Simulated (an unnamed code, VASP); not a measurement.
One calculation of Hf3N4, two programs

```
CELL_PARAMETERS angstrom
0.00000 4.50849 4.50849
4.50849 0.00000 4.50849
4.50849 4.50849 0.00000
ATOMIC_POSITIONS crystal
Hf 0.12500 0.12500 0.62500
Hf 0.12500 0.12500 0.12500
Hf 0.75000 0.75000 0.75000
Hf 0.12500 0.62500 0.12500
Hf 0.50000 0.50000 0.50000
Hf 0.62500 0.12500 0.12500
N 0.36721 0.36721 0.89836
N 0.36721 0.89836 0.36721
N 0.89836 0.36721 0.36721
N 0.36721 0.36721 0.36721
N 0.88279 0.88279 0.88279
N 0.35164 0.88279 0.88279
N 0.88279 0.88279 0.35164
N 0.88279 0.35164 0.88279
```

Alike in both runs: task relaxation of the atoms; functional PBE; k mesh 6 × 6 × 6; occupations fermi-dirac, width 0.02 eV; no spin polarisation.

|  | VASP | unnamed code |
| --- | --- | --- |
| version | VASP 6.6.1 | unnamed code |
| potentials or method | VASP PAW PBE potentials, release 64 (Hf_pv, N) | plane-wave PAW, scalar-relativistic |
| plane-wave cutoff (eV) | 520 | 420 |
| valence electrons in the cell | 100 | 196 |

```csv
,VASP,unnamed code,unnamed code less VASP
"gap on the k mesh at the Fermi level, each at its own relaxed structure (eV)",0.90,0.88,-0.021
```

The two sets of potentials don't hold the same shells in valence. The unnamed code warned: «gradients_without_spin_orbit».

Caveats: spin-orbit coupling is left out, which moves the levels of the heavy elements. A k mesh can miss the band edges.

Cost of the runs:

|  | VASP | unnamed code |
| --- | --- | --- |
| wall time | not given | 23 s |
| run on | 1 core | 1 thread |
| processor | Intel Xeon 6975P-C (Granite Rapids) | Intel Xeon 6975P-C (Granite Rapids) |
| launch command | `mpirun -np 1 vasp_std > vasp.out` | `dft run input.yaml --threads 1 --pin off --max-ram 2560MiB --backend cpu --events-out ev --progress --plain --runs-dir out` |

Each run was timed once on a host shared with other jobs, which can slow it. The unnamed code's time covers its whole relaxation, of 2 steps. The unnamed code was a development build.
